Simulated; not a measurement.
Wanted: the native input for a run.

- Task: band structure
- Functional: PBEsol
- Potentials or basis: all-electron LAPW, relativistic spinors
- Cutoff: 687 eV (chosen from the basis error)
- Basis error allowed: 0.002 eV/atom
- k mesh: 7 × 7 × 7
- Occupations: fermi-dirac, width 0.05 eV
- Spin: spin-orbit coupling, no magnetisation

The system is SrC2.

```
CELL_PARAMETERS angstrom
-2.05715 2.05715 3.38300
2.05715 -2.05715 3.38300
2.05715 2.05715 -3.38300
ATOMIC_POSITIONS crystal
Sr 0.00000 0.00000 0.00000
C 0.58800 0.58800 0.00000
C 0.41200 0.41200 0.00000
```

The input as run:

input.yaml

```yaml
crystal:
  lattice:
    - [-2.05715, 2.05715, 3.383]
    - [2.05715, -2.05715, 3.383]
    - [2.05715, 2.05715, -3.383]
  atoms:
    - { symbol: Sr, position: [0.0, 0.0, 0.0] }
    - { symbol: C, position: [0.588, 0.588, 0.0] }
    - { symbol: C, position: [0.412, 0.412, 0.0] }
kpoints:
  mp_grid: { grid: [7, 7, 7] }
  band_path:
    path:
      - [0.0, 0.0, 0.0]
      - [0.0, 0.0, 0.5]
      - [-0.1848834041, 0.1848834041, 0.5]
      - [-0.3424417021, 0.3424417021, 0.3424417021]
      - [0.0, 0.0, 0.0]
      - [0.5, 0.5, -0.5]
      - [0.3424417021, 0.6575582979, -0.3424417021]
      - [0.0, 0.5, 0.0]
    npoints: 6
scf:
  occupations: { method: fermi_dirac, width: 0.05 }
hamiltonian:
  xc: pbesol
  pseudopotentials: { kind: all_electron, lapw: { basis_error: 0.002 } }
magnetization:
  noncollinear: true
  spin_orbit: true
output:
  forces: true
  stress: true
  eigenvalues: true
```

Potentials or basis: all-electron LAPW, relativistic spinors.

Command:

```bash
$ dft run input.yaml --threads 2 --pin off --max-ram 8192MiB --backend cpu --events-out ev --progress --plain --runs-dir out
```

Results of the run:

The pressure is 5.0 GPa. The largest force is 6.592 eV/Å. The band gap on the k mesh is 1.88 eV, indirect (least direct gap 2.66 eV) and the band gap along the path is 1.81 eV, indirect (least direct gap 2.56 eV).

Caveat: forces of over 1 eV/Å show positions far from the minimum, so gaps and moduli don't describe the material at rest.

Wall time 4.2 min on 2 threads of Arm Neoverse V1 (shared host), peak memory 1.6 GiB.
